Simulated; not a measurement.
The system is Zn2SeS.

```
Se Zn S
1.0
     3.90929    0.00000    0.00000
     0.00000    3.90929    0.00000
     0.00000    0.00000    5.52212
Se Zn S
1 2 1
Direct
  0.00000 0.00000 0.50000
  0.00000 0.50000 0.23694
  0.50000 0.00000 0.76306
  0.50000 0.50000 0.00000
```

The cell comes from a database or a generator and needn't be the stable form of this composition.

```yaml
Program: an electronic-structure code
Task: relaxation of cell and atoms
Functional: PBEsol
Dispersion: D4
Potentials_or_basis: built-in PAW
Cutoff: "420 eV (not typed: the program's choice for these potentials)"
k_mesh: 7 × 7 × 5
Occupations: fermi-dirac, width 0.05 eV
Spin: no spin polarisation
```

At the start: volume 21.10 Å³/atom.

**Question.** How do energy, volume and symmetry change on relaxing?

**Answer.** It ends after 5 steps and the volume is 20.35 Å³/atom (-3.5 %); space group P-4m2 (No. 115, to 0.05 Å).

The path:
```
step  energy change (eV)  largest force (eV/Å)  volume (Å³)
   1              0.0000                0.0077        84.39
   2             -0.0220                0.0489        82.34
   3             -0.0251                0.0008        81.35
   4             -0.0251                0.0000        81.41
   5             -0.0240                0.0001        81.41
```

Final structure:
```yaml
crystal:
  lattice:
    - [3.86173, 0.00000, 0.00000]
    - [0.00000, 3.86173, 0.00000]
    - [0.00000, 0.00000, 5.45884]
  atoms:
    - { symbol: Se, position: [0.00000, 0.00000, 0.50000] }
    - { symbol: Zn, position: [0.00000, 0.50000, 0.23646] }
    - { symbol: Zn, position: [0.50000, 0.00000, 0.76354] }
    - { symbol: S, position: [0.50000, 0.50000, 0.00000] }
```

Caveat: the plane-wave basis is chosen anew once the cell has moved, so the energies of steps on either side of that aren't comparable; the PAW data sets come from PBE, with cores solved anew for the run's functional, which leaves a small shift of forces and pressure.

The PBEsol+D4 cell relaxation behind this (4 atoms in its input) needed 7.1 s of wall time on 2 threads of AMD EPYC 9R45 (Zen 5), with a peak memory of 0.47 GiB. The command was `dft run input.yaml --threads 2 --pin off --max-ram 5632MiB --backend cpu --events-out ev --progress --plain --runs-dir out`. The host was shared, so the time is rough. The program was a development build.
